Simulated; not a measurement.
# Calculated 17O NMR of the central transition for Zn₂GeO₄

Cell: a structure deposited in the COD, ions relaxed with PBE at fixed cell.

```
Zn Ge O
1.0
     7.13485    4.11931    3.19375
    -7.13485    4.11931    3.19375
     0.00000   -8.23862    3.19375
Zn Ge O
12 6 24
Direct
  0.79871 0.55584 0.39271
  0.39271 0.79871 0.55584
  0.55584 0.39271 0.79871
  0.20129 0.44416 0.60729
  0.60729 0.20129 0.44416
  0.44416 0.60729 0.20129
  0.12823 0.89226 0.72723
  0.72723 0.12823 0.89226
  0.89226 0.72723 0.12823
  0.87177 0.10774 0.27277
  0.27277 0.87177 0.10774
  0.10774 0.27277 0.87177
  0.46545 0.22905 0.05650
  0.05650 0.46545 0.22905
  0.22905 0.05650 0.46545
  0.53455 0.77095 0.94350
  0.94350 0.53455 0.77095
  0.77095 0.94350 0.53455
  0.30480 0.01042 0.97273
  0.97273 0.30480 0.01042
  0.01042 0.97273 0.30480
  0.69520 0.98958 0.02727
  0.02727 0.69520 0.98958
  0.98958 0.02727 0.69520
  0.61373 0.31351 0.28136
  0.28136 0.61373 0.31351
  0.31351 0.28136 0.61373
  0.38627 0.68649 0.71864
  0.71864 0.38627 0.68649
  0.68649 0.71864 0.38627
  0.96400 0.64772 0.63761
  0.63761 0.96400 0.64772
  0.64772 0.63761 0.96400
  0.03600 0.35228 0.36239
  0.36239 0.03600 0.35228
  0.35228 0.36239 0.03600
  0.58069 0.24914 0.92627
  0.92627 0.58069 0.24914
  0.24914 0.92627 0.58069
  0.41931 0.75086 0.07373
  0.07373 0.41931 0.75086
  0.75086 0.07373 0.41931
```

Atom numbers follow the list; atoms alike are taken as one site, whose name carries the number of the first.

The numbers come from a DFT calculation (PBE, plane waves and PAW, scalar-relativistic, 420 eV cutoff, Γ-centred 3×3×3 k-points, Fermi–Dirac smearing 0.02 eV).

17O has I = 5/2 and Q = -25.58 mb (Pyykkö 2018); at 28.2 T its Larmor frequency is ν₀ = 162.8 MHz. Only the quadrupole interaction is simulated: positions count from each site's isotropic chemical shift, and J coupling is left out, as are shift anisotropy and dipolar coupling, which fast spinning averages.

Problem. Simulate the second-order pattern (fast magic-angle spinning, Gaussian broadening 0.2 kHz) of site O37 (1 Ge at 1.77 Å, 2 Zn at 1.95 Å).

Solution. The calculation gives C_Q = 6.09 MHz and η = 0.91, so ν_Q = 0.914 MHz and the centre of gravity lies at -10.7 ppm (-1.74 kHz).

```
offset (kHz)  height
      -4.077       0
      -3.890       4
      -3.704      14
      -3.517      18
      -3.331      19
      -3.144      20
      -2.958      22
      -2.772      24
      -2.585      26
      -2.399      30
      -2.212      50
      -2.026      90
      -1.840     100
      -1.653      78
      -1.467      57
      -1.280      48
      -1.094      42
      -0.907      38
      -0.721      34
      -0.535      32
      -0.348      30
      -0.162      26
       0.025      11
       0.211       0
```

Cost: the run behind this (42 atoms in its input) took 5.4 min (wall time) on one thread of Intel Xeon Platinum 8259CL (Skylake/Cascade Lake), with a peak memory of 1.5 GiB. Command: `dft run input.yaml --threads 1 --pin off --max-ram 3072MiB --backend cpu --events-out ev --progress --plain --runs-dir out`. The host was shared, and the program was a development build.
